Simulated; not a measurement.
A plane-wave DFT run (scalar-relativistic PAW potentials unless the input names others): input and command.

```yaml
crystal:
  lattice:
    - [3.1369596084, -0.0210945419, 0.0084659493]
    - [-1.5867482134, 2.7283584803, -0.0062710274]
    - [0.0132873682, -0.0036935851, 4.8847255428]
  atoms:
    - { symbol: Li, position: [0.3254896213, 0.6951704755, 0.3675855509] }
    - { symbol: Li, position: [0.6840618354, 0.3317673729, 0.8810494016] }
    - { symbol: F, position: [0.326504758, 0.6540573298, 1.0032429516] }
    - { symbol: F, position: [0.6639437853, 0.3190048217, 0.4981180959] }
basis:
  ecutwfc: 420
kpoints:
  mp_grid: { grid: [12, 12, 6] }
hamiltonian:
  xc: pbe
scf:
  occupations: { method: fermi_dirac, width: 0.3 }
  n_extra_bands: 0
  max_iter: 100
output:
  forces: true
  eigenvalues: true
  stress: true
```

```bash
dft run input.yaml --threads 1 --pin off --max-ram 2560MiB --backend cpu --events-out ev --progress --plain --runs-dir out
```

Task: Will this input run?

Result: The program refuses it, because of too few bands (scf.n_extra_bands: not typed → 0). Also changed, but not at fault: scf.occupations: {"method": "gaussian", "width": 0.05} → {"method": "fermi_dirac", "width": 0.3}. With the sound run's settings it is accepted.

Abridged log:
```
Error: inconsistent input (scf.n_extra_bands, scf.occupations.method): n_bands = 10 leaves no empty band above the 10 bands per channel that the deck's 20 electrons occupy, and the occupations search for the Fermi level (a smearing at a finite width, or tetrahedra): a level found among occupied bands alone can fill a metal as an insulator; raise scf.n_extra_bands until at least 11 bands are solved (omitted, it auto-derives to 15) (see scf.n_extra_bands in the input reference)
```